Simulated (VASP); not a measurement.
# GaN: molecular dynamics at constant enthalpy

GaN, F-43m (no. 216), 216 atoms in the cell. PBE, molecular dynamics; PAW potentials Ga, N (PBE set).

Ensemble: NpH; Starting temperature (K): 700; Forces from: machine-learned force field; Force field trained on: 32 atoms, 2x2x2 mesh.

## Input

INCAR.step1:
```
  ML_LMLFF = T
  ML_MODE = run
  IBRION = 0
  ISYM = 0
  ML_OUTBLOCK = 10
  TEBEG = 700
  TEEND = 700
  MDALGO = 3
  ISIF = 3
  LANGEVIN_GAMMA = 5 5
  LANGEVIN_GAMMA_L = 5
  PMASS = 500
  NSW = 5000
  POTIM = 1.0
  RANDOM_SEED = 907156 0 0
```

INCAR.step2, as INCAR.step1 but for:
```
- LANGEVIN_GAMMA = 5 5
- LANGEVIN_GAMMA_L = 5
- NSW = 5000
+ LANGEVIN_GAMMA = 0 0
+ LANGEVIN_GAMMA_L = 0
+ NSW = 20000
```

KPOINTS:
```
k-points
0
Gamma
  1 1 1
```

POSCAR.step1:
```
GaN
1.0
   13.5210036450      0.0000000000      0.0000000000
    0.0000000000     13.5210036450      0.0000000000
    0.0000000000      0.0000000000     13.5210036450
Ga N
108 108
Direct
    0.0000000000      0.0000000000      0.0000000000
    0.0000000000      0.0000000000      0.3333333333
    0.0000000000      0.0000000000      0.6666666667
    0.0000000000      0.3333333333      0.0000000000
    0.0000000000      0.3333333333      0.3333333333
    0.0000000000      0.3333333333      0.6666666667
    0.0000000000      0.6666666667      0.0000000000
    0.0000000000      0.6666666667      0.3333333333
    0.0000000000      0.6666666667      0.6666666667
    0.3333333333      0.0000000000      0.0000000000
    0.3333333333      0.0000000000      0.3333333333
    0.3333333333      0.0000000000      0.6666666667
    0.3333333333      0.3333333333      0.0000000000
    0.3333333333      0.3333333333      0.3333333333
    0.3333333333      0.3333333333      0.6666666667
    0.3333333333      0.6666666667      0.0000000000
    0.3333333333      0.6666666667      0.3333333333
    0.3333333333      0.6666666667      0.6666666667
    0.6666666667      0.0000000000      0.0000000000
    0.6666666667      0.0000000000      0.3333333333
    0.6666666667      0.0000000000      0.6666666667
    0.6666666667      0.3333333333      0.0000000000
    0.6666666667      0.3333333333      0.3333333333
    0.6666666667      0.3333333333      0.6666666667
    0.6666666667      0.6666666667      0.0000000000
    0.6666666667      0.6666666667      0.3333333333
    0.6666666667      0.6666666667      0.6666666667
    0.0000000000      0.1666666667      0.1666666667
    0.0000000000      0.1666666667      0.5000000000
    0.0000000000      0.1666666667      0.8333333333
    0.0000000000      0.5000000000      0.1666666667
    0.0000000000      0.5000000000      0.5000000000
    0.0000000000      0.5000000000      0.8333333333
    0.0000000000      0.8333333333      0.1666666667
    0.0000000000      0.8333333333      0.5000000000
    0.0000000000      0.8333333333      0.8333333333
    0.3333333333      0.1666666667      0.1666666667
    0.3333333333      0.1666666667      0.5000000000
    0.3333333333      0.1666666667      0.8333333333
    0.3333333333      0.5000000000      0.1666666667
    0.3333333333      0.5000000000      0.5000000000
    0.3333333333      0.5000000000      0.8333333333
    0.3333333333      0.8333333333      0.1666666667
    0.3333333333      0.8333333333      0.5000000000
    0.3333333333      0.8333333333      0.8333333333
    0.6666666667      0.1666666667      0.1666666667
    0.6666666667      0.1666666667      0.5000000000
    0.6666666667      0.1666666667      0.8333333333
    0.6666666667      0.5000000000      0.1666666667
    0.6666666667      0.5000000000      0.5000000000
    0.6666666667      0.5000000000      0.8333333333
    0.6666666667      0.8333333333      0.1666666667
    0.6666666667      0.8333333333      0.5000000000
    0.6666666667      0.8333333333      0.8333333333
    0.1666666667      0.0000000000      0.1666666667
    0.1666666667      0.0000000000      0.5000000000
    0.1666666667      0.0000000000      0.8333333333
    0.1666666667      0.3333333333      0.1666666667
    0.1666666667      0.3333333333      0.5000000000
    0.1666666667      0.3333333333      0.8333333333
    0.1666666667      0.6666666667      0.1666666667
    0.1666666667      0.6666666667      0.5000000000
    0.1666666667      0.6666666667      0.8333333333
    0.5000000000      0.0000000000      0.1666666667
    0.5000000000      0.0000000000      0.5000000000
    0.5000000000      0.0000000000      0.8333333333
    0.5000000000      0.3333333333      0.1666666667
    0.5000000000      0.3333333333      0.5000000000
    0.5000000000      0.3333333333      0.8333333333
[... 95 lines left out ...]
    0.2500000000      0.0833333333      0.7500000000
    0.2500000000      0.4166666667      0.0833333333
    0.2500000000      0.4166666667      0.4166666667
    0.2500000000      0.4166666667      0.7500000000
    0.2500000000      0.7500000000      0.0833333333
    0.2500000000      0.7500000000      0.4166666667
    0.2500000000      0.7500000000      0.7500000000
    0.5833333333      0.0833333333      0.0833333333
    0.5833333333      0.0833333333      0.4166666667
    0.5833333333      0.0833333333      0.7500000000
    0.5833333333      0.4166666667      0.0833333333
    0.5833333333      0.4166666667      0.4166666667
    0.5833333333      0.4166666667      0.7500000000
    0.5833333333      0.7500000000      0.0833333333
    0.5833333333      0.7500000000      0.4166666667
    0.5833333333      0.7500000000      0.7500000000
    0.9166666667      0.0833333333      0.0833333333
    0.9166666667      0.0833333333      0.4166666667
    0.9166666667      0.0833333333      0.7500000000
    0.9166666667      0.4166666667      0.0833333333
    0.9166666667      0.4166666667      0.4166666667
    0.9166666667      0.4166666667      0.7500000000
    0.9166666667      0.7500000000      0.0833333333
    0.9166666667      0.7500000000      0.4166666667
    0.9166666667      0.7500000000      0.7500000000
    0.2500000000      0.2500000000      0.2500000000
    0.2500000000      0.2500000000      0.5833333333
    0.2500000000      0.2500000000      0.9166666667
    0.2500000000      0.5833333333      0.2500000000
    0.2500000000      0.5833333333      0.5833333333
    0.2500000000      0.5833333333      0.9166666667
    0.2500000000      0.9166666667      0.2500000000
    0.2500000000      0.9166666667      0.5833333333
    0.2500000000      0.9166666667      0.9166666667
    0.5833333333      0.2500000000      0.2500000000
    0.5833333333      0.2500000000      0.5833333333
    0.5833333333      0.2500000000      0.9166666667
    0.5833333333      0.5833333333      0.2500000000
    0.5833333333      0.5833333333      0.5833333333
    0.5833333333      0.5833333333      0.9166666667
    0.5833333333      0.9166666667      0.2500000000
    0.5833333333      0.9166666667      0.5833333333
    0.5833333333      0.9166666667      0.9166666667
    0.9166666667      0.2500000000      0.2500000000
    0.9166666667      0.2500000000      0.5833333333
    0.9166666667      0.2500000000      0.9166666667
    0.9166666667      0.5833333333      0.2500000000
    0.9166666667      0.5833333333      0.5833333333
    0.9166666667      0.5833333333      0.9166666667
    0.9166666667      0.9166666667      0.2500000000
    0.9166666667      0.9166666667      0.5833333333
    0.9166666667      0.9166666667      0.9166666667
```

Commands (each step's output is kept before the next begins):
```
cat potpaw_PBE.64/Ga/POTCAR potpaw_PBE.64/N/POTCAR > POTCAR
cp ../ML_FF ML_FF
cp INCAR.step1 INCAR
cp POSCAR.step1 POSCAR
mpirun -np 8 vasp_std > vasp.out
cp CONTCAR POSCAR
cp ../ML_FF ML_FF
cp INCAR.step2 INCAR
mpirun -np 8 vasp_std > vasp.out
```

## Result

- Mean volume (Å³/atom): 12.245
- Mean temperature (K): 711
- Standard error of the mean temperature (K): 0.1
- Spread of the conserved energy (meV/atom): 0.06
- Standard error of the mean volume (Å³/atom): 0.0015
- Mean pressure (GPa): 0.00
- First-shell coordination: Ga-N 4.0

Course of the run:

| Time (fs) | Temperature (K) | Potential energy less the first (meV/atom) | Conserved energy less the first (meV/atom) | Volume (Å³/atom) |
|---|---|---|---|---|
| 10 | 728 | 0.0 | 0.00 | 12.260 |
| 1520 | 669 | 7.8 | 0.01 | 12.252 |
| 3030 | 724 | 0.5 | -0.01 | 12.245 |
| 4550 | 708 | 2.6 | -0.02 | 12.246 |
| 6230 | 740 | -1.5 | -0.02 | 12.247 |
| 7740 | 732 | -0.5 | -0.02 | 12.252 |
| 9250 | 723 | 0.6 | -0.01 | 12.245 |
| 10760 | 720 | 1.0 | -0.02 | 12.234 |
| 12270 | 738 | -1.3 | -0.02 | 12.230 |
| 13780 | 630 | 12.9 | 0.01 | 12.224 |
| 15460 | 785 | -7.4 | -0.03 | 12.287 |
| 16980 | 732 | -0.5 | -0.02 | 12.278 |
| 18490 | 671 | 7.5 | -0.01 | 12.289 |
| 20000 | 685 | 5.6 | -0.00 | 12.279 |

REPORT:
```
MDALGO =   3
        LANGEVIN_GAMMA =     0.000    0.000
      LANGEVIN_GAMMA_L =     0.000
               SCALING =       0
                 CNEXP =     9.000   14.000
                 PMASS =   500.00000
   LATTICE_CONSTRAINTS =   T T T (X,Y,Z) = 9 degree(s) of freedom
           RANDOM_SEED =            907156                0                0

   original number of atomic DOF:        648
   number of independent constraints:      0
   number of active DOF:                 648

========================================
         MD step No.      10
========================================

   p_b>      0.000    -10.674      8.284     -2.389

   t_b>    700.000    735.627    192.224    728.184

  >Energies
                    E_tot             E_pot             E_kin               EPS                ES
   e_b>   -0.12733000E+04   -0.12939135E+04    0.20613501E+02    0.00000000E+00    0.00000000E+00

           RANDOM_SEED =            907156            13140                0

[... steps left out ...]

========================================
         MD step No.   20000
========================================

   p_b>      0.000    -10.868      7.745     -3.123

   t_b>    700.000    685.209    695.369    685.348

  >Energies
                    E_tot             E_pot             E_kin               EPS                ES
   e_b>   -0.12733005E+04   -0.12927014E+04    0.19400900E+02    0.00000000E+00    0.00000000E+00

           RANDOM_SEED =            907156           280001               26
```

REPORT.step1:
```
MDALGO =   3
        LANGEVIN_GAMMA =     5.000    5.000
      LANGEVIN_GAMMA_L =     5.000
               SCALING =       0
                 CNEXP =     9.000   14.000
                 PMASS =   500.00000
   LATTICE_CONSTRAINTS =   T T T (X,Y,Z) = 9 degree(s) of freedom
           RANDOM_SEED =            907156                0                0

   original number of atomic DOF:        648
   number of independent constraints:      0
   number of active DOF:                 648

  Atomic velocities initialized by STEP_tb

  Lattice velocities initialized by STEP_tb

========================================
         MD step No.      10
========================================

   p_b>      0.000    116.184      5.009    121.194

   t_b>    700.000    388.901   2103.116    412.383

  >Energies
                    E_tot             E_pot             E_kin               EPS                ES
   e_b>   -0.12893965E+04   -0.13010703E+04    0.11673795E+02    0.00000000E+00    0.00000000E+00

           RANDOM_SEED =            907156            14454                0

[... steps left out ...]

========================================
         MD step No.    5000
========================================

   p_b>      0.000     -9.639      8.142     -1.497

   t_b>    700.000    725.031    216.027    718.058

  >Energies
                    E_tot             E_pot             E_kin               EPS                ES
   e_b>   -0.12734755E+04   -0.12938024E+04    0.20326876E+02    0.00000000E+00    0.00000000E+00

           RANDOM_SEED =            907156           571314                6
```

OSZICAR:
```
10 T=   728. E= -.12733000E+04 F= -.12939135E+04 E0= -.12939135E+04  EK= 0.20614E+02 SP= 0.00E+00 SK= 0.00E+00
     20 T=   747. E= -.12733029E+04 F= -.12944516E+04 E0= -.12944516E+04  EK= 0.21149E+02 SP= 0.00E+00 SK= 0.00E+00
     30 T=   691. E= -.12732991E+04 F= -.12928491E+04 E0= -.12928491E+04  EK= 0.19550E+02 SP= 0.00E+00 SK= 0.00E+00
     40 T=   701. E= -.12733019E+04 F= -.12931508E+04 E0= -.12931508E+04  EK= 0.19849E+02 SP= 0.00E+00 SK= 0.00E+00
     50 T=   707. E= -.12733015E+04 F= -.12933137E+04 E0= -.12933137E+04  EK= 0.20012E+02 SP= 0.00E+00 SK= 0.00E+00
     60 T=   662. E= -.12732998E+04 F= -.12920481E+04 E0= -.12920481E+04  EK= 0.18748E+02 SP= 0.00E+00 SK= 0.00E+00
     70 T=   687. E= -.12733007E+04 F= -.12927611E+04 E0= -.12927611E+04  EK= 0.19460E+02 SP= 0.00E+00 SK= 0.00E+00
     80 T=   705. E= -.12733032E+04 F= -.12932598E+04 E0= -.12932598E+04  EK= 0.19957E+02 SP= 0.00E+00 SK= 0.00E+00
     90 T=   661. E= -.12732981E+04 F= -.12920032E+04 E0= -.12920032E+04  EK= 0.18705E+02 SP= 0.00E+00 SK= 0.00E+00
    100 T=   733. E= -.12733032E+04 F= -.12940656E+04 E0= -.12940656E+04  EK= 0.20762E+02 SP= 0.00E+00 SK= 0.00E+00
[... left out ...]
  16920 T=   741. E= -.12733050E+04 F= -.12942811E+04 E0= -.12942811E+04  EK= 0.20976E+02 SP= 0.00E+00 SK= 0.00E+00
  17440 T=   707. E= -.12733026E+04 F= -.12933230E+04 E0= -.12933230E+04  EK= 0.20020E+02 SP= 0.00E+00 SK= 0.00E+00
  17950 T=   727. E= -.12733011E+04 F= -.12938794E+04 E0= -.12938794E+04  EK= 0.20578E+02 SP= 0.00E+00 SK= 0.00E+00
  18460 T=   762. E= -.12733050E+04 F= -.12948759E+04 E0= -.12948759E+04  EK= 0.21571E+02 SP= 0.00E+00 SK= 0.00E+00
  18970 T=   698. E= -.12733032E+04 F= -.12930689E+04 E0= -.12930689E+04  EK= 0.19766E+02 SP= 0.00E+00 SK= 0.00E+00
  19490 T=   698. E= -.12733023E+04 F= -.12930614E+04 E0= -.12930614E+04  EK= 0.19759E+02 SP= 0.00E+00 SK= 0.00E+00
  20000 T=   685. E= -.12733005E+04 F= -.12927014E+04 E0= -.12927014E+04  EK= 0.19401E+02 SP= 0.00E+00 SK= 0.00E+00
```

OSZICAR.step1:
```
10 T=   412. E= -.12893965E+04 F= -.13010703E+04 E0= -.13010703E+04  EK= 0.11674E+02 SP= 0.00E+00 SK= 0.00E+00
     20 T=   464. E= -.12880986E+04 F= -.13012437E+04 E0= -.13012437E+04  EK= 0.13145E+02 SP= 0.00E+00 SK= 0.00E+00
     30 T=   479. E= -.12885994E+04 F= -.13021592E+04 E0= -.13021592E+04  EK= 0.13560E+02 SP= 0.00E+00 SK= 0.00E+00
     40 T=   351. E= -.12880998E+04 F= -.12980270E+04 E0= -.12980270E+04  EK= 0.99271E+01 SP= 0.00E+00 SK= 0.00E+00
     50 T=   519. E= -.12878731E+04 F= -.13025682E+04 E0= -.13025682E+04  EK= 0.14695E+02 SP= 0.00E+00 SK= 0.00E+00
     60 T=   520. E= -.12875363E+04 F= -.13022692E+04 E0= -.13022692E+04  EK= 0.14733E+02 SP= 0.00E+00 SK= 0.00E+00
     70 T=   470. E= -.12871548E+04 F= -.13004599E+04 E0= -.13004599E+04  EK= 0.13305E+02 SP= 0.00E+00 SK= 0.00E+00
     80 T=   465. E= -.12870278E+04 F= -.13001898E+04 E0= -.13001898E+04  EK= 0.13162E+02 SP= 0.00E+00 SK= 0.00E+00
     90 T=   461. E= -.12869293E+04 F= -.12999765E+04 E0= -.12999765E+04  EK= 0.13047E+02 SP= 0.00E+00 SK= 0.00E+00
    100 T=   472. E= -.12859971E+04 F= -.12993574E+04 E0= -.12993574E+04  EK= 0.13360E+02 SP= 0.00E+00 SK= 0.00E+00
[... left out ...]
   4230 T=   657. E= -.12768763E+04 F= -.12954807E+04 E0= -.12954807E+04  EK= 0.18604E+02 SP= 0.00E+00 SK= 0.00E+00
   4360 T=   708. E= -.12757396E+04 F= -.12957799E+04 E0= -.12957799E+04  EK= 0.20040E+02 SP= 0.00E+00 SK= 0.00E+00
   4490 T=   708. E= -.12749149E+04 F= -.12949530E+04 E0= -.12949530E+04  EK= 0.20038E+02 SP= 0.00E+00 SK= 0.00E+00
   4620 T=   649. E= -.12745851E+04 F= -.12929516E+04 E0= -.12929516E+04  EK= 0.18367E+02 SP= 0.00E+00 SK= 0.00E+00
   4740 T=   676. E= -.12737567E+04 F= -.12929048E+04 E0= -.12929048E+04  EK= 0.19148E+02 SP= 0.00E+00 SK= 0.00E+00
   4870 T=   705. E= -.12729255E+04 F= -.12928801E+04 E0= -.12928801E+04  EK= 0.19955E+02 SP= 0.00E+00 SK= 0.00E+00
   5000 T=   718. E= -.12734755E+04 F= -.12938024E+04 E0= -.12938024E+04  EK= 0.20327E+02 SP= 0.00E+00 SK= 0.00E+00
```

Limits: the forces come from a machine-learned force field (ML_FF) trained on 32 atoms, 2x2x2 mesh in a run that isn't shown, not from a calculation at each step.

VASP 6.6.1 took 160 s on 8 cores (AMD EPYC 9R45 (Zen 5)), a shared host.
